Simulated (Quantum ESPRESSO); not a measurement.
Mo2N under changes of volume

One of the cells (11.760 Å³/atom); the others are scaled copies at fixed shape and fractional positions:

```
CELL_PARAMETERS angstrom
-2.10000 2.10000 4.00000
2.10000 -2.10000 4.00000
2.10000 2.10000 -4.00000
ATOMIC_POSITIONS crystal
Mo 0.74200 0.74200 0.00000
Mo 0.49200 0.99200 0.50000
Mo 0.00800 0.50800 0.50000
Mo 0.25800 0.25800 0.00000
N 0.75000 0.25000 0.50000
N 0.00000 0.00000 0.00000
```

| Property | Result |
| --- | --- |
| Program | Quantum ESPRESSO 7.5 |
| Functional | PBE |
| Potentials or basis | SSSP 1.3 efficiency PBE |
| Cutoff | 816 eV |
| Density cutoff | 6531 eV |
| k mesh | 9 × 9 × 9 |
| Occupations | fermi-dirac, width 0.05 eV |
| Spin | no spin polarisation |

```tsv
volume (Å³/atom)	energy over the lowest point (meV/atom)	pressure (GPa)	largest force (eV/Å)
11.054	109.16	35.3	0.774
11.290	64.02	26.1	0.628
11.525	31.76	17.8	0.493
11.760	11.10	10.3	0.369
11.995	?	?	?
12.230	0.00	-2.5	0.150
12.466	7.58	-7.9	0.053
```

**Question.** What does the run at 11.995 Å³/atom give?

**Answer.** Energy over the lowest point 0.86 meV/atom; pressure 3.6 GPa; largest force 0.255 eV/Å.

Worked out: A Birch-Murnaghan fit of order 3 (a polynomial in V^(-2/3)) to the other rows has its minimum at 12.13 Å³/atom with B0 = V·E''(V) = 310 GPa and B' = 4.3 at fixed shape and positions, which overstates the stiffness. It gives 0.85 meV/atom at 11.995 Å³/atom, against the run's 0.86, and -dE/dV = 3.7 GPa, against 3.6.

Energies are extrapolated to zero smearing.

Run times: 7 timed runs behind this (PBE single point; inputs of 6 atoms) took 2.2 to 2.6 min of wall time each (median 2.5 min), on 2 MPI ranks of Arm Neoverse V2. Launch command: `OMP_NUM_THREADS=1 mpirun -n 2 pw.x -nk 2 -in pw.in > pw.out`. The hosts were shared with other jobs.
